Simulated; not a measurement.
## Sensitivity of the gradients in C with Sc replacing C to the input

Cell: a supercell of C (diamond type, Fd-3m) built from an entry of the Crystallography Open Database (COD), with the ions relaxed around the defect (PBE).

Space group R3m:H (No. 160); a = 7.5662, c = 18.5333 Å, γ = 120.00°.

| site | Wyckoff | site symmetry | x | y | z |
| --- | --- | --- | --- | --- | --- |
| Sc | 3a | 3m | 0.0000 | 0.0000 | 0.9916 |
| C2 | 9b | .m | 0.1121 | 0.8879 | 0.8865 |
| C3 | 9b | .m | 0.2209 | 0.7791 | 0.7791 |
| C5 | 9b | .m | 0.2237 | 0.1118 | 0.7774 |
| C6 | 18c | 1 | 0.3314 | 0.0015 | 0.6677 |
| C9 | 9b | .m | 0.4442 | 0.2221 | 0.5560 |
| C14 | 3a | 3m | 0.0000 | 0.0000 | 0.6664 |
| C15 | 9b | .m | 0.1110 | 0.8890 | 0.5556 |
| C18 | 9b | .m | 0.2222 | 0.1111 | 0.4448 |
| C27 | 3a | 3m | 0.0000 | 0.0000 | 0.3339 |
| C28 | 3a | 3m | 0.0000 | 0.0000 | 0.8910 |
| C29 | 9b | .m | 0.1124 | 0.8876 | 0.8051 |
| C30 | 9b | .m | 0.2022 | 0.7978 | 0.7012 |
| C32 | 9b | .m | 0.2240 | 0.1120 | 0.6939 |
| C33 | 18c | 1 | 0.3320 | 0.9988 | 0.5836 |
| C36 | 9b | .m | 0.4439 | 0.2220 | 0.4727 |
| C41 | 3a | 3m | 0.0000 | 0.0000 | 0.5834 |
| C42 | 9b | .m | 0.1110 | 0.8890 | 0.4723 |
| C45 | 9b | .m | 0.2226 | 0.1113 | 0.3618 |
| C54 | 3a | 3m | 0.0000 | 0.0000 | 0.2506 |

One atom of each set is listed; the run and its k-mesh use a cell of 54 atoms with edges of 7.57, 7.57, 7.57 Å.

Reference run. Level of theory: DFT, PBE, plane waves and PAW, scalar-relativistic, collinear spin, 420 eV cutoff, Γ-centred 3×3×3 k-points, Fermi–Dirac smearing 0.01 eV. Start moments as typed (μB): 1 on each Sc, none on the rest.

**Question.** The input is changed as follows: `hamiltonian.dispersion`: not typed → d3bjatm; `hamiltonian.xc`: pbe → pbesol. What happens to V_zz (10²¹ V/m²) and η?

**Answer.** 

```tsv
site	V_zz reference	η reference	V_zz changed	η changed
Sc	0.76	0.00	0.88	0.00
C2	-0.71	0.55	-0.70	0.50
C3	-0.66	0.20	-0.65	0.21
C5	0.18	0.54	0.17	0.46
C6	-0.66	0.59	-0.62	0.60
C14	-0.015	0.00	-0.025	0.00
C28	-2.89	0.00	-3.01	0.00
C29	-0.57	0.24	-0.55	0.18
C30	-5.48	0.06	-5.25	0.06
C32	0.40	0.35	0.37	0.27
C33	0.38	0.61	0.36	0.66
C41	-0.13	0.00	-0.11	0.00
```

The largest change of V_zz is on C30, from -5.48 to -5.25. In per cent, |V_zz| changes by -4 to +4 on C (all sites that start above 2). The table leaves out 8 of the 20 sites, with |V_zz| up to 0.19; their tensors move by 0.01 at most along any direction. The statements above cover all sites. The dispersion term itself leaves the density as it is. Its pressure is 11 GPa, against 21 GPa in the reference run. The absolute magnetisation of the cell goes from 1.0 to 0.9 μB.

On the reference run: The defect repeats with the cell of 54 atoms, so it feels its images: sites between two images don't show the values beside a lone defect, and zeros or small values of η there can come from the images' arrangement. The centre was started off its lattice site, so that it could distort. The defect cell has no gap above 0.1 eV on its mesh, so the values can hang on the smearing and the k-mesh. The cell keeps the host's lattice, and with the defect in it the PBE pressure is 21 GPa. The run lost most of its start moments on Sc; a state with other moments may lie lower.

Timing: of two timed runs behind this (inputs of 54 atoms), the shorter took 59 s of wall time and the longer 3 min, on 4 threads of Arm Neoverse V2 or Intel Xeon Platinum 8259CL (Skylake/Cascade Lake). Launch command: `dft run input.yaml --threads 4 --pin off --max-ram 8192MiB --backend cpu --events-out ev --progress --plain --runs-dir out`. The machines were shared, and the program was a development build.
